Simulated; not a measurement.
This NiO2 structure is the end of a relaxation. It was relaxed at this level from a cell as deposited in COD.

These are results of an electronic-structure code, DFT PBE, scalar-relativistic, plane waves, PAW, not measurements. Cutoff 420 eV, Γ-centred mesh, Gaussian smearing, no spin polarisation.

```yaml
crystal:
  lattice:
    - [1.41067, 0.81445, 5.31985]
    - [-1.41067, 0.81445, 5.31985]
    - [0.00000, -1.62890, 5.31985]
  atoms:
    - { symbol: Ni, position: [0.00000, 0.00000, 0.00000] }
    - { symbol: O, position: [0.72568, 0.72568, 0.72568] }
    - { symbol: O, position: [0.27432, 0.27432, 0.27432] }
```

Formation energies are uncorrected and refer to the elements' standard structures at the same level (O₂ as a molecule).

**Question.** What space group does it have?

**Answer.** R-3m (No. 166), the cadmium chloride type. Conventional cell: a = 2.821 Å, c = 15.960 Å. Around Ni lie 6 O at 1.88 Å; O is surrounded by 3 Ni at 1.88 Å.

**Question.** What is its formation energy per atom?

**Answer.** −0.703 eV/atom. Whether it is stable depends on the other phases of the system, which aren't compared here.

**Question.** Is it a metal?

**Answer.** No, the gap on the 12×12×12 mesh is 1.15 eV.

The last run used a 12×12×12 mesh for its 3-atom cell and Gaussian smearing of 0.02 eV. Weakly bound directions are ill-defined at this level, which has no dispersion term. Kohn–Sham gaps at this level usually fall short of measured ones. No Hubbard U is applied to the 3d shell of Ni. Trial moments died out on the coarse mesh, so the last step has no spin; another magnetic start might hold. Symmetry constrained the relaxation, so the result can be a saddle point.

Wall time of the runs with 3 atoms in the input, where recorded: PBE single point, 9.2 s; PBE cell relaxation (2 runs), 1.7 to 2 min each. They ran on one thread of Arm Neoverse V2. Launch command: `dft run input.yaml --threads 1 --pin off --max-ram 2560MiB --backend cpu --events-out ev --progress --plain --runs-dir out`. This isn't a like-for-like benchmark. The hosts were shared with other jobs. The program was a development build.
